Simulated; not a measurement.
Input and command of a calculation (plane waves; scalar-relativistic PAW potentials unless the input names others):

```yaml
crystal:
  lattice:
    - [0.0, 3.1950218693, 3.0618959581]
    - [3.1950218693, 0.0, 3.0618959581]
    - [3.1950218693, 3.1950218693, 0.0]
  atoms:
    - { symbol: Sn, position: [0.5, 0.5, 0.5] }
    - { symbol: Sn, position: [0.75, 0.75, 0.75] }
basis:
  ecutwfc: 420
kpoints:
  mp_grid: { grid: [16, 16, 16] }
hamiltonian:
  xc: pbe
  pseudopotentials: { kind: nc }
scf:
  occupations: { method: gaussian, width: 0.15 }
  max_iter: 75
output:
  forces: true
  eigenvalues: true
  stress: true
magnetization:
  spin_polarized: true
  spin_orbit: true
```

```bash
dft run input.yaml --threads 2 --pin off --max-ram 5120MiB --backend cpu --events-out ev --progress --plain --runs-dir out
```

Problem. What will the program do with this input?

Solution. The program refuses it, because of spin-orbit coupling on scalar files and without noncollinear: true (magnetization: not typed → {"spin_polarized": true, "spin_orbit": true}; hamiltonian.pseudopotentials: not typed → {"kind": "nc"}). Without those keys it is accepted.

Abridged log:
```
Error: 2 input errors — fix all and re-run
  1. inconsistent input (magnetization.spin_orbit, magnetization.noncollinear): true requires noncollinear: true — spin–orbit coupling acts on 2-spinor wavefunctions; set both flags
  2. inconsistent input (magnetization.spin_orbit, hamiltonian.pseudopotentials.kind): true requires a fully-relativistic hamiltonian.pseudopotentials.kind (nc_fr or paw_fr), or kind: all_electron without datasets and paw, which then solves Dirac's equation on LAPW. paw_fr resolves this project's PAW files (source: dft) by j as it reads them
```